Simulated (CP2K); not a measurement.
Set up this calculation in CP2K 2026.2, as the native input.

```
Task                                   : band structure
Functional                             : PBE
Potentials or basis                    : POTENTIAL_UZH Zr GTH-PBE-q12, C GTH-PBE-q4; TZVP-MOLOPT-PBE-GTH basis
Density cutoff                         : 6123 eV
k mesh                                 : 10 × 10 × 10
Occupations                            : fermi-dirac, width 0.05 eV
Spin                                   : no spin polarisation
SCF solver                             : diagonalisation with k points
Quickstep method                       : GPW
EPS_DEFAULT                            : 1.0E-9
EPS_SCF                                : 1.0E-6
MAX_SCF                                : 100
SCF_GUESS                              : ATOMIC
k points reduced by the point group    : yes
Mesh centred on Gamma                  : yes
CHOLESKY                               : OFF
EPS_EIGVAL                             : 1.0E-7
MIXING METHOD                          : BROYDEN_MIXING
MIXING ALPHA                           : 0.4
NBUFFER                                : 8
NGRIDS                                 : 4
Basis sets                             : Zr TZVP-MOLOPT-PBE-GTH-q12, C TZVP-MOLOPT-PBE-GTH-q4
Potentials                             : Zr GTH-PBE-q12 of POTENTIAL_UZH, C GTH-PBE-q4 of POTENTIAL_UZH
ADDED_MOS                              : [13]
Points a segment of the path (NPOINTS) : 8
Bands added on the path                : 4
REL_CUTOFF (Ry)                        : 60 Ry
MIXING BETA (1/bohr)                   : 1.5 1/bohr
CUTOFF of the grids                    : 450 Ry
```

Crystal: ZrC.

```xyz
2
Lattice="3.3446 0.0000 0.0000 1.6723 2.8965 0.0000 1.6723 0.9655 2.7309" Properties=species:S:1:pos:R:3 pbc="T T T"
Zr    3.3446    1.9310    1.3654
C     0.0000    0.0000    0.0000
```

These files were run (other wordings do the same):

zrc_bands.inp

```
&GLOBAL
  PROJECT zrc_bands
  RUN_TYPE ENERGY_FORCE
  PRINT_LEVEL LOW
&END GLOBAL
&FORCE_EVAL
  METHOD QS
  STRESS_TENSOR ANALYTICAL
  &DFT
    BASIS_SET_FILE_NAME BASIS_MOLOPT_UZH
    POTENTIAL_FILE_NAME POTENTIAL_UZH
    &MGRID
      CUTOFF 450
      REL_CUTOFF 60
      NGRIDS 4
    &END MGRID
    &QS
      METHOD GPW
      EPS_DEFAULT 1.0E-9
    &END QS
    &KPOINTS
      SCHEME MONKHORST-PACK 10 10 10
      GAMMA_CENTERED T
      SYMMETRY T
      SYMMETRY_BACKEND SPGLIB
    &END KPOINTS
    &SCF
      SCF_GUESS ATOMIC
      EPS_SCF 1.0E-6
      MAX_SCF 100
      ADDED_MOS 13
      CHOLESKY OFF
      EPS_EIGVAL 1.0E-7
      &DIAGONALIZATION ON
        ALGORITHM STANDARD
      &END DIAGONALIZATION
      &MIXING ON
        METHOD BROYDEN_MIXING
        ALPHA 0.4
        BETA 1.5
        NBUFFER 8
      &END MIXING
      &SMEAR ON
        METHOD FERMI_DIRAC
        ELECTRONIC_TEMPERATURE [K] 580.226
      &END SMEAR
    &END SCF
    &XC
      &XC_FUNCTIONAL PBE
      &END XC_FUNCTIONAL
    &END XC
    &PRINT
      &KPOINTS ON
      &END KPOINTS
      &MULLIKEN ON
      &END MULLIKEN
      &MO ON
        ENERGIES T
        OCCUPATION_NUMBERS T
        &EACH
          QS_SCF 0
        &END EACH
        ADD_LAST NUMERIC
      &END MO
      &LOWDIN ON
      &END LOWDIN
      &HIRSHFELD ON
        SHAPE_FUNCTION DENSITY
      &END HIRSHFELD
      &BAND_STRUCTURE
        FILE_NAME bands.bs
        ADDED_MOS 4
        &KPOINT_SET
          UNITS B_VECTOR
          NPOINTS 8
          SPECIAL_POINT GAMMA 0.00000000 0.00000000 0.00000000
          SPECIAL_POINT X 0.50000000 0.00000000 0.50000000
          SPECIAL_POINT W 0.50000000 0.25000000 0.75000000
          SPECIAL_POINT K 0.37500000 0.37500000 0.75000000
          SPECIAL_POINT GAMMA 0.00000000 0.00000000 0.00000000
          SPECIAL_POINT L 0.50000000 0.50000000 0.50000000
          SPECIAL_POINT U 0.62500000 0.25000000 0.62500000
          SPECIAL_POINT W 0.50000000 0.25000000 0.75000000
          SPECIAL_POINT L 0.50000000 0.50000000 0.50000000
          SPECIAL_POINT K 0.37500000 0.37500000 0.75000000
        &END KPOINT_SET
        &KPOINT_SET
          UNITS B_VECTOR
          NPOINTS 8
          SPECIAL_POINT U 0.62500000 0.25000000 0.62500000
          SPECIAL_POINT X 0.50000000 0.00000000 0.50000000
        &END KPOINT_SET
      &END BAND_STRUCTURE
    &END PRINT
  &END DFT
  &SUBSYS
    &CELL
      A 3.3446150750 0.0000000000 0.0000000000
      B 1.6723075375 2.8965216208 0.0000000000
      C 1.6723075375 0.9655072069 2.7308667733
      PERIODIC XYZ
    &END CELL
    &COORD
      SCALED
      Zr  0.5000000000 0.5000000000 0.5000000000
      C   0.0000000000 0.0000000000 0.0000000000
    &END COORD
    &KIND Zr
      BASIS_SET TZVP-MOLOPT-PBE-GTH-q12
      POTENTIAL GTH-PBE-q12
    &END KIND
    &KIND C
      BASIS_SET TZVP-MOLOPT-PBE-GTH-q4
      POTENTIAL GTH-PBE-q4
    &END KIND
    &PRINT
      &ATOMIC_COORDINATES ON
      &END ATOMIC_COORDINATES
      &CELL ON
      &END CELL
      &SYMMETRY ON
      &END SYMMETRY
    &END PRINT
  &END SUBSYS
  &PRINT
    &FORCES ON
    &END FORCES
    &STRESS_TENSOR ON
    &END STRESS_TENSOR
  &END PRINT
&END FORCE_EVAL
```

Potentials or basis: POTENTIAL_UZH Zr GTH-PBE-q12, C GTH-PBE-q4; TZVP-MOLOPT-PBE-GTH basis.

Run with:

```sh
$ OMP_NUM_THREADS=2 cp2k.psmp -i zrc_bands.inp -o zrc_bands.out
```

Results of the run:

```
Pressure               : -1.0 GPa
Band gap on the k mesh : none (metal or under the smearing width)
Mulliken charges       : Zr +0.32; C -0.32 e
Hirshfeld charges      : Zr +0.30; C -0.30 e
```

Caveat: Mulliken charges move with the basis; the basis of atomic orbitals isn't converged, which shifts pressures, moduli and gaps.

It took 68 s on 2 threads of Intel(R) Xeon(R) Platinum 8488C (Sapphire Rapids) (shared host), peak memory 0.4 GiB.
